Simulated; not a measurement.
BaNi2P2: a run of the program with trial settings.

```yaml
crystal:
  lattice:
    - [-1.9547469421, 1.9547469421, 6.041130156]
    - [1.9547469421, -1.9547469421, 6.041130156]
    - [1.9547469421, 1.9547469421, -6.041130156]
  atoms:
    - { symbol: Ba, position: [0.808, 0.766, 0.055] }
    - { symbol: Ni, position: [1.558, 1.016, 0.555] }
    - { symbol: Ni, position: [1.058, 1.516, 0.555] }
    - { symbol: P, position: [1.46877013, 1.42677013, 0.055] }
    - { symbol: P, position: [1.14722987, 1.10522987, 0.055] }
basis:
  ecutwfc: 420
kpoints:
  mp_grid: { kspacing: 1.3 }
hamiltonian:
  xc: pbe
scf:
  occupations: { method: gaussian, width: 0.1 }
  mixing: { algorithm: msr1, beta: 0.14, preconditioner: none }
  initial_density: { chi_scale: 0, normalization: atom }
  max_iter: 54
output:
  forces: true
  stress: true
  eigenvalues: true
```

Command:

```bash
dft run input.yaml --threads 1 --pin off --max-ram 1331MiB --backend cpu --events-out ev --progress --plain --runs-dir out
```

From the log (HF is the Harris–Foulkes energy, dr2 the density residual in eV):

```text
basis.fft_grid_basis auto: the FFT boxes are laid along the combinations [[1, 0, 1], [0, 1, 1], [0, 0, 1]] of the cell's own vectors, 3.909, 3.909 and 6.644 Å long. The dense box has 27×27×45 points. Along the cell's own vectors, as sized, it would have 45×45×45, 2.78 times as many. Of the 16 symmetry operations that the crystal satisfies within crystal.symmetry.tolerance (time reversal apart …
Pseudopotential: Ba, paw, valence charge 10, recommended cutoff 420 eV (normal)
Pseudopotential: Ni, paw, valence charge 18, recommended cutoff 420 eV (normal)
Pseudopotential: P, paw, valence charge 5, recommended cutoff 420 eV (normal)
Crystal: 5 atoms, lattice volume = 92.333 Å³
Basis set: ecut = 420 eV, 1801 PW (Γ), FFT grids on a1+a3, a2+a3, a3, exchange–correlation on 54×54×90 points (8 copies of the dense FFT grid, shifted against one another)
Bands: 34, of which v1, the nominal top of the filled ones, is band 28 counted from 1 (27 counted from 0)
Symmetry: 16 space group operations
Space group: I4/mmm (ITA 139), of the structure as read, at distance tolerance 4.5e-5 Å
k-points: 4 of 8
Initial density: superposition of atomic densities
SCF iter   1: HF=-19145.186277 eV  Δρ=8.49e-2  dr2=7.54e0
SCF iter   2: HF=-19144.406020 eV  Δρ=3.36e-2  dr2=6.85e-1
SCF iter   3: HF=-19144.321005 eV  Δρ=1.79e-2  dr2=2.75e-1
SCF iter   4: HF=-19144.260927 eV  Δρ=7.68e-3  dr2=3.06e-2
   ...
SCF iter   8: HF=-19144.257780 eV  Δρ=1.44e-4  dr2=1.37e-5
SCF iter   9: HF=-19144.257774 eV  Δρ=1.39e-5  dr2=1.24e-7
SCF iter  10: F=-19144.257774 eV  HF=-19144.257774 eV  Δρ=2.26e-6  dr2=3.62e-9
SCF 1 converged in 10 iterations: F = -19144.257774 eV  dr2 = 3.62e-9
SCF converged after 10 iterations
Free energy (F): -19144.257774 eV
E sigma→0 (E₀):  -19144.229126 eV
Entropy (-TS):   -0.057297 eV (-11.459 meV/atom)
Fermi energy:    12.096935 eV
--- Forces (eV/Å), atoms counted from 1 ---
  atom   1  Ba     0.00000000    -0.00000000     0.00000000
  atom   2  Ni     0.00000000    -0.00000000     0.00000000
  atom   3  Ni     0.00000000     0.00000000     0.00000000
  atom   4  P      0.00000000    -0.00000000    -0.79325982
  atom   5  P      0.00000000    -0.00000000     0.79325982
--- Stress (GPa, compression-positive) ---
       -0.677158       0.000000      -0.000000
        0.000000      -0.677158       0.000000
        0.000000       0.000000       4.013972
  P = ⅓ Tr σ = 0.8866 GPa (8.866 kbar)
```

Settings here are deliberately varied, not converged.

Cost: of two timed runs behind this (PBE single point; inputs of 5 atoms), the shorter took 3.8 s of wall time and the longer 47 s, on one thread (processor not recorded). The program was a development build.
